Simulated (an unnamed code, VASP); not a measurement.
# CdH2O2: VASP beside the unnamed code

Contents of INCAR:

```
SYSTEM = CdH2O2
PREC = Accurate
ENCUT = 520
EDIFF = 1E-6
ISMEAR = 0
SIGMA = 0.05
LREAL = .FALSE.
LASPH = .TRUE.
NELM = 100
ALGO = Fast
ISIF = 2
LWAVE = .FALSE.
LCHARG = .FALSE.
GGA = PE
NBANDS = 21
```

KPOINTS

```
regular mesh
0
G
  9 9 8
  0 0 0
```

POSCAR

```
CdH2O2
1.0
    3.6134105221      0.0000000000      0.0000000000
   -1.8067052611      3.1293053064      0.0000000000
    0.0000000000      0.0000000000      5.0154129977
Cd H O
1 2 2
Direct
    0.3333333333      0.6666666667      0.9873000000
    0.0000000000      0.0000000000      0.0080770000
    0.6666666667      0.3333333333      0.4318850000
    0.0000000000      0.0000000000      0.7861940000
    0.6666666667      0.3333333333      0.2118940000
```

Input for the unnamed code:

```yaml
crystal:
  lattice:
    - [3.6134105221, 0.0, 0.0]
    - [-1.8067052611, 3.1293053064, 0.0]
    - [0.0, 0.0, 5.0154129977]
  atoms:
    - { symbol: Cd, position: [0.3333333333, 0.6666666667, 0.9873] }
    - { symbol: H, position: [0.0, 0.0, 0.008077] }
    - { symbol: H, position: [0.6666666667, 0.3333333333, 0.431885] }
    - { symbol: O, position: [0.0, 0.0, 0.786194] }
    - { symbol: O, position: [0.6666666667, 0.3333333333, 0.211894] }
basis:
  ecutwfc: 420
kpoints:
  mp_grid: { grid: [9, 9, 8] }
hamiltonian:
  xc: pbe
scf:
  occupations: { method: gaussian, width: 0.05 }
output:
  forces: true
  stress: true
  eigenvalues: true
```

Alike in both runs: task single point; functional PBE; k mesh 9 × 9 × 8; occupations gaussian, width 0.05 eV; no spin polarisation.

```csv
,VASP,unnamed code
version,VASP 6.6.1,unnamed code
potentials or method,"VASP PAW PBE potentials, release 64 (Cd, H, O)","scalar-relativistic, plane waves, PAW"
plane-wave cutoff (eV),520,420
valence electrons in the cell,26,34
```

|  | VASP | unnamed code | unnamed code less VASP |
| --- | --- | --- | --- |
| gap on the k mesh at the Fermi level (eV) | 1.43 | 1.45 | +0.020 |
| least direct gap on the mesh (eV) | 1.64 | 1.66 | +0.019 |
| pressure (GPa) | -2.4 | -3.1 | -0.72 |
| largest component of the traceless stress (GPa) | 20.89 | 20.87 | -0.013 |
| rms of the force components (eV/Å) | 1.781 | 1.827 | +0.0466 |

Atom by atom the forces differ by 0.056 eV/Å (rms over components). The two sets of potentials don't hold the same shells in valence.

Caveats: an odd mesh through Γ misses points on the zone boundary, where band edges often lie; forces of over 1 eV/Å show positions far from the minimum, so gaps and moduli don't describe the material at rest. As with any semilocal functional, this PBE gap is likely too small.
